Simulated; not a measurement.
Si on a Ga site in GaN

These are results of DFT PBE, scalar-relativistic, plane waves, PAW, not measurements. Run with 420 eV cutoff, 2×2×2 k-mesh, Gaussian smearing of 0.01 eV, collinear spin in charge 0 alone.

Host crystal, relaxed:

```xyz
4
Lattice="3.2184 0.0000 0.0000 -1.6092 2.7872 0.0000 0.0000 0.0000 5.2432" Properties=species:S:1:pos:R:3 pbc="T T T"
Ga    1.6092    0.9291    2.6170
Ga    0.0000    1.8581    5.2386
N     1.6092    0.9291    4.5923
N     0.0000    1.8581    1.9707
```

Supercell of 72 atoms, rows in host cell vectors: -3 -3 0; 3 0 0; 0 0 2. Atoms relax at the host's cell from a start displaced at random by 0.06 Å near the defect, so other minima may exist. The cell is small, so energies carry finite-size errors of tenths of an eV. The host's Kohn–Sham gap is 1.71 eV.

Starting moments were lost in some runs.

Defect: Si on a Ga site at (0.667, 0.333, 0.499) of the host cell, charge 0.

Question: Give the relaxed supercell.

Answer:
```
Si Ga N
1.0
    -4.82756   -8.36157    0.00000
     9.65511    0.00000    0.00000
     0.00000    0.00000   10.48634
Si Ga N
1 35 36
Direct
  0.55575 0.11145 0.24945
  0.55574 0.11145 0.74767
  0.55773 0.44540 0.25048
  0.55551 0.44410 0.74950
  0.22178 0.10944 0.25048
  0.22307 0.11167 0.74950
  0.55772 0.77950 0.25047
  0.55551 0.77854 0.74951
  0.22241 0.44478 0.25073
  0.22241 0.44477 0.74974
  0.88771 0.10944 0.25048
  0.88864 0.11167 0.74950
  0.22180 0.77949 0.25047
  0.22306 0.77854 0.74950
  0.88770 0.44540 0.25048
  0.88864 0.44411 0.74950
  0.88907 0.77810 0.25018
  0.88907 0.77810 0.74996
  0.44409 0.88813 0.49713
  0.44584 0.89164 0.99912
  0.44410 0.22308 0.49710
  0.44585 0.22134 0.99916
  0.11096 0.88905 0.50071
  0.11120 0.88918 0.99922
  0.44436 0.55575 0.50035
  0.44413 0.55564 0.99933
  0.11144 0.22283 0.50035
  0.11155 0.22305 0.99933
  0.77814 0.88905 0.50071
  0.77801 0.88918 0.99922
  0.11143 0.55575 0.50035
  0.11155 0.55564 0.99933
  0.77903 0.22309 0.49711
  0.77554 0.22134 0.99913
  0.77813 0.55622 0.50071
  0.77801 0.55598 0.99921
  0.55574 0.11144 0.42129
  0.55574 0.11145 0.93555
  0.55604 0.44507 0.43770
  0.55506 0.44346 0.93908
  0.22212 0.11114 0.43770
  0.22372 0.11212 0.93908
  0.55604 0.77813 0.43770
  0.55506 0.77874 0.93909
  0.22241 0.44478 0.43854
  0.22241 0.44478 0.93800
  0.88906 0.11114 0.43770
  0.88845 0.11212 0.93908
  0.22213 0.77813 0.43770
  0.22372 0.77875 0.93909
  0.88906 0.44506 0.43770
  0.88845 0.44347 0.93908
  0.88907 0.77810 0.43829
  0.88907 0.77811 0.93814
  0.45405 0.90808 0.19290
  0.44518 0.89031 0.68505
  0.45404 0.21311 0.19291
  0.44517 0.22200 0.68504
  0.11106 0.88910 0.18763
  0.11142 0.88928 0.68865
  0.44475 0.55594 0.18818
  0.44493 0.55603 0.68848
  0.11124 0.22244 0.18818
  0.11115 0.22226 0.68848
  0.77808 0.88909 0.18763
  0.77790 0.88928 0.68865
  0.11124 0.55595 0.18818
  0.11115 0.55603 0.68848
  0.75913 0.21313 0.19289
  0.77687 0.22200 0.68505
  0.77807 0.55611 0.18763
  0.77789 0.55575 0.68865
```
Around the defect: 4 N at 1.80 Å. The run ended with a moment of 0.02 μB, which may not be the ground spin state.

Cost: 3 runs of about 45 core-minutes in all, on AMD EPYC 9R45 (Zen 5) (shared hosts).